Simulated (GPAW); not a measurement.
# TiNi (P2_1/m) in GPAW: equation of state

How stiff is TiNi in PBEsol, and what volume does it want? The cell is scaled to several volumes.

Everything below comes from runs of GPAW 26.7.0. Logs are shortened: lines on timing, memory, paths and dates and some standing lists are left out, and cuts for length are marked. The log counts tension as positive stress, the text compression.

## (1) Starting point

Symmetry: P2_1/m, No. 11, monoclinic system. The conventional cell has a = 2.884 Å, b = 4.106 Å, c = 4.667 Å, α = 90.00°, β = 97.94°, γ = 90.00°. Ni (site symmetry m) has 7 Ti at 2.51 to 2.62 Å and 4 Ni at 2.61 to 2.88 Å as nearest neighbours. Ti (site symmetry m) has 7 Ni at 2.51 to 2.62 Å and 2 Ti at 2.88 Å as nearest neighbours.

## (2) Equation of state, PBEsol, collinear spin, ferromagnetic start

Contents of run.py:

```python
from ase import Atoms
from ase.eos import EquationOfState
from ase.io import Trajectory
from ase.units import GPa
from ase.parallel import parprint
from gpaw import GPAW, PW, setup_paths

setup_paths.insert(0, '.')

atoms = Atoms(['Ni', 'Ni', 'Ti', 'Ti'],
              cell=[[2.8837, 0.0, 0.0],
                    [0.0, 4.1062, 0.0],
                    [-0.6445746915, 0.0, 4.6226773873]],
              scaled_positions=[[0.0387, 0.75, 0.1748],
                                [0.9613, 0.25, 0.8252],
                                [0.5887, 0.25, 0.2816],
                                [0.4113, 0.75, 0.7184]],
              pbc=True)
atoms.set_initial_magnetic_moments([1.0, 1.0, 1.0, 1.0])

traj = Trajectory('eos.traj', 'w')
volumes, energies = [], []
for x in [0.94, 0.96, 0.98, 1.0, 1.02, 1.04, 1.06]:
    a = atoms.copy()
    a.set_cell(atoms.cell * x**(1 / 3), scale_atoms=True)
    calc = GPAW(mode=PW(600),
                xc='PBEsol',
                kpts={'size': (9, 7, 6), 'gamma': True},
                occupations={'name': 'fermi-dirac', 'width': 0.05},
                nbands=49,
                convergence={'density': 1e-05, 'energy': 1e-05},
                maxiter=150,
                txt=f'eos-{x:.2f}.txt')
    a.calc = calc
    energies.append(a.get_potential_energy(force_consistent=True))
    volumes.append(a.get_volume())
    p = -a.get_stress()[:3].mean() / GPa
    calc.write(f'eos-{x:.2f}.gpw')
    traj.write(a)
    parprint(f'{x:.2f} {volumes[-1]:10.4f} A^3 {energies[-1]:14.6f} eV {p:9.3f} GPa', flush=True)

v0, e0, B = EquationOfState(volumes, energies, eos='birchmurnaghan').fit()
parprint(f'V0 = {v0:.4f} A^3, E0 = {e0:.6f} eV, B0 = {B / GPa:.2f} GPa')
```

Potentials or basis: PAW data sets generated in the run's folder for this functional, pw.

Started as:

```
> gpaw-setup -f PBEsol Ni Ti
> OMP_NUM_THREADS=1 mpirun -n 4 gpaw python run.py
```

The program printed:

```text
__  _  _
 | _ |_)|_||  |
 |__||  | ||/\| - 26.7.0

Input parameters:
  mode=PW(ecut=600.0),
  convergence={'density': 1e-05, 'energy': 1e-05},
  kpts=MonkhorstPack(size=(9, 7, 6), gamma=True),
  maxiter=150,
  nbands=49,
  occupations=Occupations(name='fermi-dirac', width=0.05),
  xc=XC(name='PBEsol')

Diagonalizing LCAO Hamiltonian
Converting LCAO to pw mode

          TiNi

         NiTi

Atoms  # Å, Bohr magnetons
|   | symbol |         x |        y |        z |    initial magnetic moments |
|---|--------|-----------|----------|----------|-----------------------------|
| 0 |     Ni | -0.001058 | 3.038028 | 0.797123 | ( 0.0000,  0.0000,  1.0000) |
| 1 |     Ni |  2.209921 | 1.012676 | 3.763078 | ( 0.0000,  0.0000,  1.0000) |
| 2 |     Ti |  1.495631 | 1.012676 | 1.284153 | ( 0.0000,  0.0000,  1.0000) |
| 3 |     Ti |  0.713232 | 3.038028 | 3.276048 | ( 0.0000,  0.0000,  1.0000) |

Unit cell  # Å
| periodic |         x |        y |        z |  lengths |    angles |
|----------|-----------|----------|----------|----------|-----------|
|      yes |  2.844726 | 0.000000 | 0.000000 | 2.844726 | 90.000000 |
|      yes |  0.000000 | 4.050704 | 0.000000 | 4.050704 | 97.938000 |
|      yes | -0.635863 | 0.000000 | 4.560201 | 4.604319 | 90.000000 |

Number of symmetries: 2
Symmetry operations  # r_c * U_cc + t_c -> r_c
|   | kind |            matrix            |
|---|------|------------------------------|
| 0 |  E   |  1, 0, 0,  0, 1, 0,  0, 0, 1 |
| 1 |  i   | -1, 0, 0,  0,-1, 0,  0, 0,-1 |

BZ-sampling:
  Number of BZ points: 378
  Number of IBZ points: 190

  Monkhorst-Pack size: [9, 7, 6]
  Monkhorst-Pack shift: [0.0, 0.0, 0.08333333333333333]

K-points  # in reciprocal-cell coordinates
|     |                                coordinates |     weight |
|-----|--------------------------------------------|------------|
|   0 | (  0.00000000,   0.00000000,   0.00000000) | 0.00264550 |
|   1 | (  0.00000000,   0.00000000,   0.16666667) | 0.00529101 |
|   2 | (  0.00000000,   0.00000000,   0.33333333) | 0.00529101 |
|   3 | (  0.00000000,   0.00000000,   0.50000000) | 0.00264550 |
|   4 | (  0.00000000,   0.14285714,  -0.33333333) | 0.00529101 |
|   5 | (  0.00000000,   0.14285714,  -0.16666667) | 0.00529101 |
|   6 | (  0.00000000,   0.14285714,   0.00000000) | 0.00529101 |
|   7 | (  0.00000000,   0.14285714,   0.16666667) | 0.00529101 |
|   8 | (  0.00000000,   0.14285714,   0.33333333) | 0.00529101 |
|   9 | (  0.00000000,   0.14285714,   0.50000000) | 0.00529101 |
| ... |                                            |            |
| 189 | (  0.44444444,   0.42857143,   0.50000000) | 0.00529101 |

Plane wave coefficients: 1782
Cutoff: 600.0 eV

Spin-components: 2 (collinear spins)
Bands:           49
Projectors:      24
Spin-degeneracy: 1
Datatype:        complex128

Parallelization:
  kpt:    4
  domain: 1
  band:   1

Density:
  Valence electrons: 56.0
  Components: 2
  Grid points: [18 24 27]
  Charge: 0.0  # |e|

Potential:
  Grid points: [18 24 27]

species:
  Ni:
    name:    Nickel
    Z:       28.0
    valence: 16
    core:    12
    charge:  0.0  # [|e|]
    compensation charges:
      type: gauss
      rc: 0.36  # [Å]
      lmax: 2
    cutoffs:
      filter: 2.14  # [Å]
      core: 1.98  # [Å]
    projectors
    | kind |    occ | energy [eV] | rcut [Å] |
    |------|--------|-------------|----------|
    |   4s |  2.000 |      -5.661 |    1.164 |
    |   3p |  6.000 |     -71.261 |    1.207 |
    |   4p |  0.000 |      -1.193 |    1.207 |
    |   3d |  8.000 |      -8.901 |    1.138 |
    |    s |        |      21.550 |    1.164 |
    |    d |        |      18.310 |    1.138 |

    Using partial waves for Ni as LCAO basis

  Ti:
    name:    Titanium
    Z:       22.0
    valence: 12
    core:    10
    charge:  0.0  # [|e|]
    compensation charges:
      type: gauss
      rc: 0.38  # [Å]
      lmax: 2
    cutoffs:
      filter: 2.23  # [Å]
      core: 1.02  # [Å]
    projectors
    | kind |    occ | energy [eV] | rcut [Å] |
    |------|--------|-------------|----------|
    |   3s |  2.000 |     -62.441 |    1.270 |
    |   4s |  2.000 |      -4.477 |    1.270 |
    |   3p |  6.000 |     -38.776 |    1.058 |
    |   4p |  0.000 |      -1.449 |    1.058 |
    |   3d |  2.000 |      -4.275 |    1.058 |
    |    d |        |      22.937 |    1.058 |

    Using partial waves for Ti as LCAO basis

Reference energy: -129060.672956  # eV

eigensolver:
  PPCG
  Converge bands: occupied
  niter=2

density mixing:
  MSR1-Mixer
  Pratt-step length: 0.05
  Maximum mixing coefficient: 0.75
  Old densities: 10
  SVD Regularization: 0.005
  Good broyden scale: 1.0
  Trust region scale: 1.0
  Backstep threshold: 4.0
  History deletion threshold: 6.0
  Fourier metric: weight=20.0, sigma=0.015

occupation numbers:
  Fermi-Dirac:
    width: 0.0500  # eV

poisson solver:
  ecut: 4800.0  # eV

xc functional:
  name: PBEsol with 2 nearest neighbor stencil

convergence criteria:
- Maximum integral of absolute [dens]ity change: 1e-05 electrons / valence electron
- Maximum [total energy] change in last 3 cyles: 1e-05 eV / valence electron
- Maximum integral of absolute [eigenst]ate change: 4e-08 eV^2 / valence electron
maximum number of iterations: 150

SCF iterations
|iter     | |      energy | eigst |  dens |  magmom |
|---------|-|-------------|-------|-------|---------|
|iter:   1| |  -33.280432 | +0.32 |       |  +4.0084|
|iter:   2| |  -32.155954 | -1.60 | -0.90 |  +3.8424|
|iter:   3| |  -31.534035 | -2.02 | -0.99 |  +3.1806|
|iter:   4| |  -31.693629 | -2.44 | -1.24 |  +2.3253|
|iter:   5| |  -31.909318 | -2.52 | -1.40 |  +1.1005|
|iter:   6| |  -31.939588 | -2.58 | -1.69 |  +0.1634|
|iter:   7| |  -31.932821 | -3.38 | -2.18 |  +0.1191|
|iter:   8| |  -31.934277 | -4.22 | -2.50 |  +0.0404|
|iter:   9| |  -31.934631 | -4.65 | -2.69 |  -0.0292|
|iter:  10| |  -31.934666c| -5.57 | -3.13 |  +0.0003|
|iter:  11| |  -31.934659c| -6.57 | -3.81 |  -0.0017|
|iter:  12| |  -31.934668c| -7.45c| -4.13 |  -0.0012|
|iter:  13| |  -31.934668c| -7.66c| -4.55 |  -0.0002|
|iter:  14| |  -31.934667c| -7.62c| -4.86 |  -0.0000|
|iter:  15| |  -31.934666c| -8.77c| -5.60c|  -0.0000|

Converged in 15 steps
Energy contributions relative to reference atoms: (reference = -129060.672956)

Energy contributions:
  Kinetic:          20.286806
  Coulomb:         -17.440369
  Zero:              0.294141
  External:          0.000000
  Xc:              -35.061984
  Entropy:          -0.026519
  Spinorbit:         0.000000
  ----------------------------
  Free energy:     -31.947926
  Extrapolated:    -31.934666

dipole moment: (0.000001, 0.000002, 0.000002)  # |e|*Ang

Total magnetic moment: (0.000000, 0.000000, -0.000035)

Local magnetic moments
|        x |        y |         z |
|----------|----------|-----------|
| 0.000000 | 0.000000 |  0.000009 |  # Ni   0
| 0.000000 | 0.000000 |  0.000009 |  # Ni   1
| 0.000000 | 0.000000 | -0.000020 |  # Ti   2
| 0.000000 | 0.000000 | -0.000020 |  # Ti   3

Fermi level: 9.316
Eigenvalues  # (at kpt = [0.000, 0.000, 0.000])
| band index |      eig [eV] | occ [0-1] |      eig [eV] | occ [0-1] |
|------------|---------------|-----------|---------------|-----------|
|          0 |       -54.625 |     1.000 |       -54.625 |     1.000 |
|        ... |               |           |               |           |
|         19 |         6.720 |     1.000 |         6.720 |     1.000 |
|         20 |         7.052 |     1.000 |         7.052 |     1.000 |
|         21 |         7.086 |     1.000 |         7.086 |     1.000 |
|         22 |         7.343 |     1.000 |         7.343 |     1.000 |
|         23 |         7.609 |     1.000 |         7.609 |     1.000 |
|         24 |         7.713 |     1.000 |         7.713 |     1.000 |
|         25 |         7.867 |     1.000 |         7.867 |     1.000 |
|         26 |         8.887 |     1.000 |         8.887 |     1.000 |
|         27 |         9.526 |     0.015 |         9.526 |     0.015 |
|         28 |         9.648 |     0.001 |         9.648 |     0.001 |
|         29 |         9.735 |     0.000 |         9.735 |     0.000 |
|         30 |        10.563 |     0.000 |        10.563 |     0.000 |
|         31 |        11.567 |     0.000 |        11.567 |     0.000 |
|         32 |        11.576 |     0.000 |        11.576 |     0.000 |
|         33 |        11.818 |     0.000 |        11.818 |     0.000 |
|         34 |        11.956 |     0.000 |        11.956 |     0.000 |
|        ... |               |           |               |           |
|         48 |        30.103 |     0.000 |        30.103 |     0.000 |

No gap
No difference between direct/indirect transitions

Stress tensor  # eV/Ang^3
|         x |         y |         z |
|-----------|-----------|-----------|
| -0.015935 |  0.000000 |  0.005230 |
|  0.000000 | -0.004364 | -0.000000 |
|  0.005230 | -0.000000 | -0.010011 |

# Writing to eos-0.96.gpw (mode='')
```

Wall time 11 min (4 MPI ranks of AMD EPYC 9R45 (Zen 5), shared host); peak memory 0.81 GiB.

What came out:

- Equilibrium volume: 13.30 Å³/atom
- Bulk modulus at fixed shape and positions: 177 GPa
- Pressure derivative of the bulk modulus: 4.2

Energy against volume, from the lowest point:
```tsv
volume (Å³/atom)	energy (meV/atom)
12.863	7.88
13.137	0.62
13.411	0.00
13.684	5.36
13.958	16.08
14.232	31.62
14.505	51.50
```

Caveat: the stock nickel data set gives pressures a few GPa off other programs; the cell was scaled at fixed shape and fractional positions, which overstates the stiffness of a crystal with free parameters, most of all of layers and chains.
